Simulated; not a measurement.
Geometry optimisation: input, command and trajectory.

```yaml
crystal:
  lattice:
    - [10.3, 0.0, 0.0]
    - [0.0, 9.3, 0.0]
    - [0.0, 0.0, 5.0254873822]
  atoms:
    - { symbol: "Y", position: [0.4390110755, 0.5, 0.0], spin: 1.5 }
    - { symbol: Sb, position: [0.5609889245, 0.5, 0.5], spin: 0.5 }
basis:
  ecutwfc: 420
kpoints:
  mp_grid: { grid: [1, 1, 13] }
hamiltonian:
  xc: pbe
scf:
  occupations: { method: gaussian, width: 0.05 }
output:
  forces: true
  stress: true
  eigenvalues: true
  populations: true
  write_density: true
  write_potential: true
  elf: true
  volumetric_format: npy
magnetization:
  spin_polarized: true
relax:
  adjacent_minimum: "off"
  f_tol: 0.01
  max_steps: 45
  cell: { fix: [a, b, alpha, beta, gamma], stress_tol: 0.03 }
```

```bash
dft run input.yaml --threads 2 --pin off --max-ram 5120MiB --backend cpu --events-out ev --progress --plain --runs-dir out
```

Level of theory: DFT PBE, scalar-relativistic, plane waves, PAW.

Of 8 frames 8 are shown, positions in Å and forces in eV/Å; the SCF threshold varies from step to step. Steps run on the plane waves of an earlier cell, with a Pulay correction in the pressure. The basis is chosen afresh for the last frame, the zero of the energies, and can be on the way; energy and pressure step there, also at an unchanged geometry. The mark taken_back stands on steps that the optimiser undid.

```xyz
2
Lattice="10.3000 0.0000 0.0000 0.0000 9.3000 0.0000 0.0000 0.0000 5.0255" Properties=species:S:1:pos:R:3:forces:R:3 pbc="T T T" step=1 free_energy_over_end_meV_per_atom=50.33 pressure_GPa=-0.07
Y     4.5218    4.6500    0.0000   -0.0660    0.0000    0.0000
Sb    5.7782    4.6500    2.5127    0.0660    0.0000    0.0000
2
Lattice="10.3000 0.0000 0.0000 0.0000 9.3000 0.0000 0.0000 0.0000 4.9674" Properties=species:S:1:pos:R:3:forces:R:3 pbc="T T T" step=2 free_energy_over_end_meV_per_atom=44.38 pressure_GPa=-0.09
Y     4.4872    4.6500    0.0000   -0.0170    0.0000    0.0000
Sb    5.8128    4.6500    2.4837    0.0170    0.0000    0.0000
2
Lattice="10.3000 0.0000 0.0000 0.0000 9.3000 0.0000 0.0000 0.0000 4.7179" Properties=species:S:1:pos:R:3:forces:R:3 pbc="T T T" step=3 free_energy_over_end_meV_per_atom=23.47 pressure_GPa=-0.11
Y     4.3711    4.6500    0.0000    0.0370    0.0000    0.0000
Sb    5.9289    4.6500    2.3590   -0.0370    0.0000    0.0000
2
Lattice="10.3000 0.0000 0.0000 0.0000 9.3000 0.0000 0.0000 0.0000 4.4766" Properties=species:S:1:pos:R:3:forces:R:3 pbc="T T T" step=4 free_energy_over_end_meV_per_atom=7.48 pressure_GPa=-0.13
Y     4.2752    4.6500    0.0000    0.1130    0.0000    0.0000
Sb    6.0248    4.6500    2.2383   -0.1130    0.0000    0.0000
2
Lattice="10.3000 0.0000 0.0000 0.0000 9.3000 0.0000 0.0000 0.0000 4.2319" Properties=species:S:1:pos:R:3:forces:R:3 pbc="T T T" step=5 free_energy_over_end_meV_per_atom=-0.11 pressure_GPa=-0.05
Y     4.2080    4.6500    0.0000    0.0840    0.0000    0.0000
Sb    6.0920    4.6500    2.1159   -0.0840    0.0000    0.0000
2
Lattice="10.3000 0.0000 0.0000 0.0000 9.3000 0.0000 0.0000 0.0000 4.2562" Properties=species:S:1:pos:R:3:forces:R:3 pbc="T T T" step=6 free_energy_over_end_meV_per_atom=0.49 pressure_GPa=0.07 taken_back
Y     4.2318    4.6500    0.0000   -0.1510    0.0000    0.0000
Sb    6.0682    4.6500    2.1281    0.1510    0.0000    0.0000
2
Lattice="10.3000 0.0000 0.0000 0.0000 9.3000 0.0000 0.0000 0.0000 4.2388" Properties=species:S:1:pos:R:3:forces:R:3 pbc="T T T" step=7 free_energy_over_end_meV_per_atom=-0.38 pressure_GPa=0.00
Y     4.2162    4.6500    0.0000   -0.0020    0.0000    0.0000
Sb    6.0838    4.6500    2.1194    0.0020    0.0000    0.0000
2
Lattice="10.3000 0.0000 0.0000 0.0000 9.3000 0.0000 0.0000 0.0000 4.2388" Properties=species:S:1:pos:R:3:forces:R:3 pbc="T T T" step=8 free_energy_over_end_meV_per_atom=0.00 pressure_GPa=0.00
Y     4.2162    4.6500    0.0000   -0.0030    0.0000    0.0000
Sb    6.0838    4.6500    2.1194    0.0030    0.0000    0.0000
```

It took 73 s on 2 threads of Intel(R) Xeon(R) Platinum 8259CL CPU @ 2.50GHz (Skylake/Cascade Lake) (shared host), peak memory 0.75 GiB.

Spin-orbit coupling is left out, which matters for the bands of heavy elements.